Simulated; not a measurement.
**Run times of several calculations on LaF3**

Cell: 24 atoms, space group P-3c1, a = 7.190 Å, b = 7.190 Å, c = 7.367 Å, α = 90.00°, β = 90.00°, γ = 120.00°.

All runs are DFT with the program on 1 thread of Intel Xeon Platinum 8259CL CPU @ 2.50GHz (Skylake/Cascade Lake) (x86_64; 32 cores open to the job, memory cap 3.0 GiB, no GPU), a shared host.

Q: Rank the runs by wall time, shortest first.
A. relaxation of the ions, PBE, 420 eV, 3×3×3 k-points, smearing 0.02 eV
B. core holes on 4 sites, PBE, 420 eV, 3×3×3 k-points, fixed occupations
C. dielectric tensor by linear response, PBE, 420 eV, 3×3×3 k-points, fixed occupations

A: A (81 s, 0.8 GiB), C (5.7 min, 1.9 GiB), B (9.8 min, 1.3 GiB).
